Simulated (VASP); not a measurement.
# Deformation potentials: cutoff (eV) in 8 materials

VASP 6.6.1, deformation potentials with PBE. Wanted: gap against ln V within 0.1 eV.

Each entry is the loosest tested value from which on all tighter ones lie within half of the tolerance of the tightest run of that material's series.

| Material | Cutoff (eV) |
|---|---|
| Si (Fd-3m) | 250 |
| KCl (Pm-3m) | 260 |
| CaSe (F-43m) | 270 |
| ZnS (P6_3mc) | 280 |
| AlN (P6_3mc) | 500 |
| CaO (Fm-3m) | 500 |
| ZnO (P6_3mc) | 500 |
| SiC (F-43m) | 500 |

Run times: 8 timed runs behind this (PBE relaxation) took 2.6 to 30 min of wall time each (median 6.3 min), on 4 MPI ranks of various Intel Xeon processors. Shared hosts.
